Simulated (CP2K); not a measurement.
Here is a CP2K 2026.2 calculation.

Contents of csi_bands.inp:

```
&GLOBAL
  PROJECT csi_bands
  RUN_TYPE ENERGY_FORCE
  PRINT_LEVEL LOW
&END GLOBAL
&FORCE_EVAL
  METHOD QS
  STRESS_TENSOR ANALYTICAL
  &DFT
    BASIS_SET_FILE_NAME BASIS_MOLOPT_UZH
    POTENTIAL_FILE_NAME POTENTIAL_UZH
    &MGRID
      CUTOFF 675
      REL_CUTOFF 60
      NGRIDS 4
    &END MGRID
    &QS
      METHOD GPW
      EPS_DEFAULT 1.0E-9
    &END QS
    &KPOINTS
      SCHEME MONKHORST-PACK 6 6 6
      GAMMA_CENTERED T
      SYMMETRY T
      SYMMETRY_BACKEND SPGLIB
    &END KPOINTS
    &SCF
      SCF_GUESS ATOMIC
      EPS_SCF 1.0E-6
      MAX_SCF 100
      ADDED_MOS 10
      CHOLESKY OFF
      EPS_EIGVAL 1.0E-7
      &DIAGONALIZATION ON
        ALGORITHM STANDARD
      &END DIAGONALIZATION
      &MIXING ON
        METHOD BROYDEN_MIXING
        ALPHA 0.4
        BETA 1.5
        NBUFFER 8
      &END MIXING
      &SMEAR ON
        METHOD FERMI_DIRAC
        ELECTRONIC_TEMPERATURE [K] 580.226
      &END SMEAR
    &END SCF
    &XC
      &XC_FUNCTIONAL PBE
      &END XC_FUNCTIONAL
    &END XC
    &PRINT
      &KPOINTS ON
      &END KPOINTS
      &MULLIKEN ON
      &END MULLIKEN
      &MO ON
        ENERGIES T
        OCCUPATION_NUMBERS T
        &EACH
          QS_SCF 0
        &END EACH
        ADD_LAST NUMERIC
      &END MO
      &LOWDIN ON
      &END LOWDIN
      &HIRSHFELD ON
        SHAPE_FUNCTION DENSITY
      &END HIRSHFELD
      &BAND_STRUCTURE
        FILE_NAME bands.bs
        ADDED_MOS 4
        &KPOINT_SET
          UNITS B_VECTOR
          NPOINTS 10
          SPECIAL_POINT GAMMA 0.00000000 0.00000000 0.00000000
          SPECIAL_POINT X 0.00000000 0.50000000 0.00000000
          SPECIAL_POINT M 0.50000000 0.50000000 0.00000000
          SPECIAL_POINT GAMMA 0.00000000 0.00000000 0.00000000
          SPECIAL_POINT R 0.50000000 0.50000000 0.50000000
          SPECIAL_POINT X 0.00000000 0.50000000 0.00000000
        &END KPOINT_SET
        &KPOINT_SET
          UNITS B_VECTOR
          NPOINTS 10
          SPECIAL_POINT M 0.50000000 0.50000000 0.00000000
          SPECIAL_POINT R 0.50000000 0.50000000 0.50000000
        &END KPOINT_SET
      &END BAND_STRUCTURE
    &END PRINT
  &END DFT
  &SUBSYS
    &CELL
      A 4.5667000000 0.0000000000 0.0000000000
      B 0.0000000000 4.5667000000 0.0000000000
      C 0.0000000000 0.0000000000 4.5667000000
      PERIODIC XYZ
    &END CELL
    &COORD
      Cs  0.0000000000 0.0000000000 0.0000000000
      I   2.2833500000 2.2833500000 2.2833500000
    &END COORD
    &KIND Cs
      BASIS_SET TZVP-MOLOPT-PBE-GTH-q9
      POTENTIAL GTH-PBE-q9
    &END KIND
    &KIND I
      BASIS_SET TZVP-MOLOPT-PBE-GTH-q7
      POTENTIAL GTH-PBE-q7
    &END KIND
    &PRINT
      &ATOMIC_COORDINATES ON
      &END ATOMIC_COORDINATES
      &CELL ON
      &END CELL
    &END PRINT
  &END SUBSYS
  &PRINT
    &FORCES ON
    &END FORCES
    &STRESS_TENSOR ON
    &END STRESS_TENSOR
  &END PRINT
&END FORCE_EVAL
```

Potentials or basis: POTENTIAL_UZH Cs GTH-PBE-q9, I GTH-PBE-q7; TZVP-MOLOPT-PBE-GTH basis.

Run with:

```sh
$ OMP_NUM_THREADS=1 cp2k.psmp -i csi_bands.inp -o csi_bands.out
```

What does it give for the band gap along the path?

3.88 eV, indirect (least direct gap 3.97 eV).

Predict the Mulliken charges.

Cs +0.64; I -0.64 e.

Levels at the corners of the path, in eV from the valence-band top:
```
point  band 5  band 6  band 7  band 8  band 9  band 10  band 11  band 12
    Γ   -7.13   -0.09   -0.09   -0.09    3.88     4.31     4.31     7.94
    X   -7.06   -1.57   -0.25   -0.25    5.27     6.60     6.74     8.05
    M   -7.02   -0.87   -0.87    0.00    4.25     5.03     6.28     6.28
    Γ   -7.13   -0.09   -0.09   -0.09    3.88     4.31     4.31     7.94
    R   -7.38   -1.32   -1.32   -1.32    7.31     7.31     7.31     7.87
    X   -7.06   -1.57   -0.25   -0.25    5.27     6.60     6.74     8.05
    M   -7.02   -0.87   -0.87    0.00    4.25     5.03     6.28     6.28
    R   -7.38   -1.32   -1.32   -1.32    7.31     7.31     7.31     7.87
```

Caveat: spin-orbit coupling is left out, which moves the levels of the heavy elements; the basis of atomic orbitals isn't converged, which shifts pressures, moduli and gaps. Expect the measured gap to be larger: semilocal functionals such as PBE lack the derivative discontinuity.

Timing: the PBE band structure behind this (2 atoms in its input) took 12 s on one thread of Arm Neoverse V2. The host was shared, so the time is rough.
